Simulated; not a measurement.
# Te2W: properties of a relaxed candidate, part 3 of 3

The task, for Te2W: see whether it has a gap, which orbitals make up the states near it and how charge is shared, tighten the relaxation and compute its phonons.

DFT PBE, scalar-relativistic, plane waves, PAW. Earlier steps stand in the parts before.

**6. Force constants and dispersion**

Contents of input.yaml:

```yaml
crystal:
  lattice:
    - [3.5581569231, -2.9e-09, 0.0]
    - [-1.7790784591, 3.0814542875, 0.0]
    - [0.0, 0.0, 17.3713568448]
  atoms:
    - { symbol: Te, position: [0.3333333333, 0.6666666667, 0.8955827715] }
    - { symbol: Te, position: [0.3333333333, 0.6666666667, 0.1044172285] }
    - { symbol: W, position: [0.0, 0.0, 0.0] }
basis:
  ecutwfc: 420
kpoints:
  mp_grid: { grid: [12, 12, 2] }
hamiltonian:
  xc: pbe
scf:
  occupations: { method: fixed }
output:
  eigenvalues: true
phonons:
  method: dfpt
  dielectric: true
  rigid_motions: translations
  eigenvectors: true
  qmesh: [2, 2, 1]
  temperatures: { t_max: 1000, t_step: 100 }
  qpath:
    path:
      - [[0.0, 0.0, 0.0], [0.5, 0.0, 0.0], [0.33333333, 0.33333333, 0.0], [0.0, 0.0, 0.0], [0.0, 0.0, 0.5], [0.5, 0.0, 0.5], [0.33333333, 0.33333333, 0.5], [0.0, 0.0, 0.5]]
      - [[0.5, 0.0, 0.5], [0.5, 0.0, 0.0]]
      - [[0.33333333, 0.33333333, 0.5], [0.33333333, 0.33333333, 0.0]]
    npoints: 8
```

Started as:

```sh
> dft run input.yaml --threads 1 --pin off --max-ram 2560MiB --backend cpu --events-out ev --progress --plain --runs-dir out
```

What it wrote:

```text
Warning: phonons: the dynamical matrix that this run interpolates holds no multipole term above the dipole-dipole one, and a site of this crystal is no centre of inversion, so its interpolated transverse optical and acoustic branches and sound speeds can stay off near Gamma, and the density of states and the thermodynamics with them. What a run solves at a wave vector of phonons.qpoints, Gamma apart, where the deck admits one, is free of this, and under fd what a larger phonons.supercell samples
Warning: phonons: this cell repeats across a vacuum. On a polar insulator the field in its tensors, in LO-TO rows along the body and in the modes that are solved near Gamma, and at it without a dipole correction, is that of the periodic stack that the run solves. So is the interpolation's dipole-dipole term, whose LO branch stands over a lone sheet's or wire's near Gamma, unless phonons.isolated: true asks for that body's own. Either term can move an acoustic branch further from a solve: hold such a row to a row of phonons.qpoints. To solve a sheet without its images, set crystal.periodic
Warning: RAYON_NUM_THREADS=1 ignored (pool sized by the plan → 1); use --threads N
Engine: dft, x86_64-unknown-linux-gnu
Pseudopotentials: kind: paw
Pseudopotential: Te, paw, valence charge 16, recommended cutoff 420 eV (normal), Te.paw
Pseudopotential: W, paw, valence charge 14, recommended cutoff 420 eV (normal), W.paw
Functional definition: PBE
  parameter kappa = 0.804
  parameter beta = 0.06672455060314922
  exchange = pbe_x(kappa = kappa, mu = beta*pi^2/3)
  correlation = pbe_c(beta = beta)
Crystal: 3 atoms, lattice volume = 190.465 Å³
Basis set: ecut = 420 eV, 3665 PW (Γ), exchange–correlation on 48×48×240 points (8 copies of the dense FFT grid, shifted against one another)
Bands: 28, of which v1, the nominal top of the filled ones, is band 23 counted from 1 (22 counted from 0)
Symmetry: 12 space group operations
k-points: 86 of 288 (irreducible under 2 space group operations, time reversal used)
Non-local potential: Te, projectors of the file, l = 0: 2, l = 1: 2, l = 2: 2, l = 3: 2
Non-local potential: W, projectors of the file, l = 0: 3, l = 1: 2, l = 2: 2, l = 3: 1
PAW form: soft (Blöchl's): semilocal exchange-correlation on the pseudo side does not see the compensation charge
PAW one-centre angular grid: Te, 590 points (default); XC on 64 Gauss nodes
PAW one-centre angular grid: W, 590 points (default); XC on 64 Gauss nodes
Initial density: superposition of atomic densities (neutral atoms: chi_scale 0, normalization atom), corrected by the library's trained network
Initial wavefunctions: pseudopotential atomic-orbital guess
Functional: x = pbe(κ = 0.804, μ = 0.2195149727645171), c = pbe(β = 0.06672455060314922)
SCF iter   1: F=—  HF=-24344.926142 eV  |F-HF|=—  |Δ(HF+E_count)|=         —  Δρ=2.81e-3  dr2=7.03e-3  ethr=1.77e-3  ⟨swp⟩=6.0  Hψ=9419  notcnv=0  defer=248
preconditioner: auto → Resta (q_TF=auto, 2.153 Å⁻¹)  ε∞=3.3  [insulator: Δε(μ)=1.076 eV  Ē_g=7.470 eV  n_scr=28 (ndim 8)  ℏωp=11.4 eV  f_vac=0.578  ε∞_Penn≈3.3  vacuum switching on, ρ_ref=4.0e-3 e/Å³]
SCF iter   2: F=—  HF=-24344.931079 eV  |F-HF|=—  |Δ(HF+E_count)|=   4.94e-3  Δρ=1.53e-3  dr2=2.20e-3  ethr=1.53e-5  ⟨swp⟩=3.0  Hψ=5332  notcnv=0  defer=258
SCF iter   3: F=—  HF=-24344.933693 eV  |F-HF|=—  |Δ(HF+E_count)|=   2.61e-3  Δρ=1.79e-4  dr2=1.53e-4  ethr=4.79e-6  ⟨swp⟩=2.4  Hψ=3305  notcnv=0  defer=258
SCF iter   4: F=—  HF=-24344.933704 eV  |F-HF|=—  |Δ(HF+E_count)|=   1.16e-5  Δρ=1.18e-4  dr2=8.05e-5  ethr=3.33e-7  ⟨swp⟩=3.0  Hψ=4782  notcnv=0  defer=258
SCF iter   5: F=—  HF=-24344.933701 eV  |F-HF|=—  |Δ(HF+E_count)|=   3.43e-6  Δρ=5.47e-5  dr2=1.58e-5  ethr=1.75e-7  ⟨swp⟩=2.0  Hψ=2833  notcnv=0  defer=239
SCF iter   6: F=—  HF=-24344.933696 eV  |F-HF|=—  |Δ(HF+E_count)|=   4.73e-6  Δρ=2.10e-5  dr2=1.86e-6  ethr=3.44e-8  ⟨swp⟩=2.0  Hψ=2629  notcnv=0  defer=202
SCF iter   7: F=—  HF=-24344.933726 eV  |F-HF|=—  |Δ(HF+E_count)|=   3.00e-5  Δρ=6.20e-6  dr2=1.46e-7  ethr=4.05e-9  ⟨swp⟩=2.0  Hψ=3018  notcnv=0  defer=185
SCF iter   8: F=—  HF=-24344.933726 eV  |F-HF|=—  |Δ(HF+E_count)|=   8.52e-8  Δρ=1.11e-6  dr2=5.09e-9  ethr=3.18e-10  ⟨swp⟩=2.0  Hψ=3091  notcnv=0  defer=186
SCF iter   9: F=—  HF=-24344.933726 eV  |F-HF|=—  |Δ(HF+E_count)|=   3.47e-9  Δρ=1.89e-7  dr2=1.06e-10  ethr=1.11e-11  ⟨swp⟩=3.0  Hψ=5324  notcnv=0  defer=186
SCF iter  10: F=-24344.933726 eV  HF=-24344.933726 eV  |F-HF|=3.64e-11  |Δ(HF+E_count)|=  9.09e-11  Δρ=4.97e-8  dr2=4.47e-12  ethr=1.00e-12  ⟨swp⟩=16.2  Hψ=17438  notcnv=0
SCF 1 converged in 10 iterations: F = -24344.933726 eV  dr2 = 4.47e-12
DFPT response loops at Γ: preconditioner auto → none (the input reference at scf.mixing.eps_inf says where Resta's filter doesn't serve); β = 0.50; Broyden in place of MSR1
Step cancelled. What follows is not a result of the run: it is the report of the last solve that finished, which converged after 10 SCF iterations.
Free energy (F): -24344.933726 eV
Harris-Foulkes:  -24344.933726 eV  (|F-HF|=3.64e-11)
Internal energy: -24344.933726 eV  (E = F + TS)
E sigma→0 (E₀):  -24344.933726 eV
Fermi energy:    2.223576 eV
--- Per-component energies (eV) ---
  E_band       = -1088.028189
  E_kinetic    = 811.682398
  E_local      = -26420.792366  (includes V_loc(G=0)·N_el)
  E_nonlocal   = -618.346900
  E_hartree    = 13236.471551
  E_xc         = -515.120454
  E_vxc        = -446.628122  (∫ρ·V_xc dr)
  E_paw        = -17888.441424  (= ΣΔE_a)
  E_vpaw       = -886.885730  (= ΣTr[D̂ρ^β])
  E_aug_tail   = -0.000444  (compensation charges beyond the density's cutoff)
  E_ewald      = 7049.613912
  E_smearing   = -0.000000  (= −TS)
  E_closure    = 0.000000  (closes the sum)
  Σ components = -24344.933726   (vs F -24344.933726, Δ=0.00e0)
--- Band table (eV; the first three rows and the last of 86) ---
  k-point 0: bands = ["-71.6685", "-35.9153", "-35.9014", "-35.9014", "-34.3941", "-34.3941", "-34.3836", "-34.3836", "-34.3326", "-34.3326", "-34.3215", "-34.3210", "-34.3210", "-34.3128", "-10.7592", "-9.6021", "-3.3371", "0.2538", "0.4074", "0.4074", "1.3116", "1.3116", "1.7121", "5.2548", "5.2548", "5.5197", "5.5197", "6.0684"]
  k-point 1: bands = ["-71.6685", "-35.9153", "-35.9014", "-35.9014", "-34.3941", "-34.3941", "-34.3836", "-34.3836", "-34.3326", "-34.3326", "-34.3215", "-34.3210", "-34.3210", "-34.3128", "-10.7592", "-9.6021", "-3.3371", "0.2538", "0.4074", "0.4074", "1.3116", "1.3116", "1.7121", "5.2548", "5.2548", "5.5197", "5.5197", "6.1738"]
  k-point 2: bands = ["-71.6683", "-35.9164", "-35.9069", "-35.9031", "-34.3929", "-34.3929", "-34.3842", "-34.3828", "-34.3327", "-34.3315", "-34.3234", "-34.3204", "-34.3193", "-34.3121", "-10.6599", "-9.5376", "-3.2222", "0.1035", "0.1418", "0.4886", "1.1672", "1.3225", "1.7014", "4.9093", "4.9498", "5.3232", "5.3724", "6.2987"]
  k-point 85: bands = ["-71.6655", "-35.9704", "-35.9405", "-35.9318", "-34.3881", "-34.3837", "-34.3774", "-34.3735", "-34.3368", "-34.3365", "-34.3125", "-34.3100", "-34.3066", "-34.3029", "-8.7407", "-8.3338", "-2.8052", "-2.1049", "-1.3141", "-0.8438", "-0.6939", "0.6180", "1.8253", "3.8029", "4.1722", "4.4880", "6.1991", "6.9785"]
End of that report.
Error: SIGTERM received: cancelled by the caller after 251 completed visits to k-points in the stopped stage of the field's basis
```

Run time: 3.9 min. Hardware: 1 thread of Intel Xeon 6975P-C (Granite Rapids), shared host.

The run hit its time limit, so its numbers aren't used.

**7. Linear response at Γ**

input.yaml, as its differences from that of step 6:

```diff
@@ -24,9 +24 @@
   eigenvectors: true
-  qmesh: [2, 2, 1]
-  temperatures: { t_max: 1000, t_step: 100 }
-  qpath:
-    path:
-      - [[0.0, 0.0, 0.0], [0.5, 0.0, 0.0], [0.33333333, 0.33333333, 0.0], [0.0, 0.0, 0.0], [0.0, 0.0, 0.5], [0.5, 0.0, 0.5], [0.33333333, 0.33333333, 0.5], [0.0, 0.0, 0.5]]
-      - [[0.5, 0.0, 0.5], [0.5, 0.0, 0.0]]
-      - [[0.33333333, 0.33333333, 0.5], [0.33333333, 0.33333333, 0.0]]
-    npoints: 8
```

Started as:

```sh
> dft run input.yaml --threads 1 --pin off --max-ram 2560MiB --backend cpu --events-out ev --progress --plain --runs-dir out
```

What it wrote:

```text
Warning: RAYON_NUM_THREADS=1 ignored (pool sized by the plan → 1); use --threads N
Engine: dft, x86_64-unknown-linux-gnu
Pseudopotentials: kind: paw
Pseudopotential: Te, paw, valence charge 16, recommended cutoff 420 eV (normal), Te.paw
Pseudopotential: W, paw, valence charge 14, recommended cutoff 420 eV (normal), W.paw
Functional definition: PBE
  parameter kappa = 0.804
  parameter beta = 0.06672455060314922
  exchange = pbe_x(kappa = kappa, mu = beta*pi^2/3)
  correlation = pbe_c(beta = beta)
Crystal: 3 atoms, lattice volume = 190.465 Å³
Basis set: ecut = 420 eV, 3665 PW (Γ), exchange–correlation on 48×48×240 points (8 copies of the dense FFT grid, shifted against one another)
Bands: 28, of which v1, the nominal top of the filled ones, is band 23 counted from 1 (22 counted from 0)
Symmetry: 12 space group operations
k-points: 86 of 288 (irreducible under 2 space group operations, time reversal used)
Non-local potential: Te, projectors of the file, l = 0: 2, l = 1: 2, l = 2: 2, l = 3: 2
Non-local potential: W, projectors of the file, l = 0: 3, l = 1: 2, l = 2: 2, l = 3: 1
PAW form: soft (Blöchl's): semilocal exchange-correlation on the pseudo side does not see the compensation charge
PAW one-centre angular grid: Te, 590 points (default); XC on 64 Gauss nodes
PAW one-centre angular grid: W, 590 points (default); XC on 64 Gauss nodes
Initial density: superposition of atomic densities (neutral atoms: chi_scale 0, normalization atom), corrected by the library's trained network
Initial wavefunctions: pseudopotential atomic-orbital guess
Functional: x = pbe(κ = 0.804, μ = 0.2195149727645171), c = pbe(β = 0.06672455060314922)
SCF iter   1: F=—  HF=-24344.926142 eV  |F-HF|=—  |Δ(HF+E_count)|=         —  Δρ=2.81e-3  dr2=7.03e-3  ethr=1.77e-3  ⟨swp⟩=6.0  Hψ=9419  notcnv=0  defer=248
preconditioner: auto → Resta (q_TF=auto, 2.153 Å⁻¹)  ε∞=3.3  [insulator: Δε(μ)=1.076 eV  Ē_g=7.470 eV  n_scr=28 (ndim 8)  ℏωp=11.4 eV  f_vac=0.578  ε∞_Penn≈3.3  vacuum switching on, ρ_ref=4.0e-3 e/Å³]
SCF iter   2: F=—  HF=-24344.931079 eV  |F-HF|=—  |Δ(HF+E_count)|=   4.94e-3  Δρ=1.53e-3  dr2=2.20e-3  ethr=1.53e-5  ⟨swp⟩=3.0  Hψ=5332  notcnv=0  defer=258
SCF iter   3: F=—  HF=-24344.933693 eV  |F-HF|=—  |Δ(HF+E_count)|=   2.61e-3  Δρ=1.79e-4  dr2=1.53e-4  ethr=4.79e-6  ⟨swp⟩=2.4  Hψ=3305  notcnv=0  defer=258
SCF iter   4: F=—  HF=-24344.933704 eV  |F-HF|=—  |Δ(HF+E_count)|=   1.16e-5  Δρ=1.18e-4  dr2=8.05e-5  ethr=3.33e-7  ⟨swp⟩=3.0  Hψ=4782  notcnv=0  defer=258
SCF iter   5: F=—  HF=-24344.933701 eV  |F-HF|=—  |Δ(HF+E_count)|=   3.43e-6  Δρ=5.47e-5  dr2=1.58e-5  ethr=1.75e-7  ⟨swp⟩=2.0  Hψ=2833  notcnv=0  defer=239
SCF iter   6: F=—  HF=-24344.933696 eV  |F-HF|=—  |Δ(HF+E_count)|=   4.73e-6  Δρ=2.10e-5  dr2=1.86e-6  ethr=3.44e-8  ⟨swp⟩=2.0  Hψ=2629  notcnv=0  defer=202
SCF iter   7: F=—  HF=-24344.933726 eV  |F-HF|=—  |Δ(HF+E_count)|=   3.00e-5  Δρ=6.20e-6  dr2=1.46e-7  ethr=4.05e-9  ⟨swp⟩=2.0  Hψ=3018  notcnv=0  defer=185
SCF iter   8: F=—  HF=-24344.933726 eV  |F-HF|=—  |Δ(HF+E_count)|=   8.52e-8  Δρ=1.11e-6  dr2=5.09e-9  ethr=3.18e-10  ⟨swp⟩=2.0  Hψ=3091  notcnv=0  defer=186
SCF iter   9: F=—  HF=-24344.933726 eV  |F-HF|=—  |Δ(HF+E_count)|=   3.47e-9  Δρ=1.89e-7  dr2=1.06e-10  ethr=1.11e-11  ⟨swp⟩=3.0  Hψ=5324  notcnv=0  defer=186
SCF iter  10: F=-24344.933726 eV  HF=-24344.933726 eV  |F-HF|=3.64e-11  |Δ(HF+E_count)|=  9.09e-11  Δρ=4.97e-8  dr2=4.47e-12  ethr=1.00e-12  ⟨swp⟩=16.2  Hψ=17438  notcnv=0
SCF 1 converged in 10 iterations: F = -24344.933726 eV  dr2 = 4.47e-12
DFPT response loops at Γ: preconditioner auto → none (the input reference at scf.mixing.eps_inf says where Resta's filter doesn't serve); β = 0.50; Broyden in place of MSR1
```

Wall time 88 s (1 thread of Intel Xeon 6975P-C (Granite Rapids), shared host).

Time ran out before the run ended; nothing from it is used below.

**8. Outcome**

The summary covers parts 1 to 3.

| quantity | value |
| --- | --- |
| gap | 1.06 eV, direct on the path |
| Bader charges | Te -0.33, W +0.67 e |

In words: The gap is 1.06 eV, with the valence top at K and the conduction bottom at K on the path. Of the projected weight, the top eV of the valence band is W 5d (61 %) and Te 5p (37 %), and the lowest eV of the conduction band W 5d (71 %). Bader charges of up to 0.7 e point to polar bonding. Spin-orbit coupling is left out, which matters for the bands of Te, W. The cell holds empty space of several Å, a single layer or slab in vacuum, so volume, pressure and the long edge depend on that space.
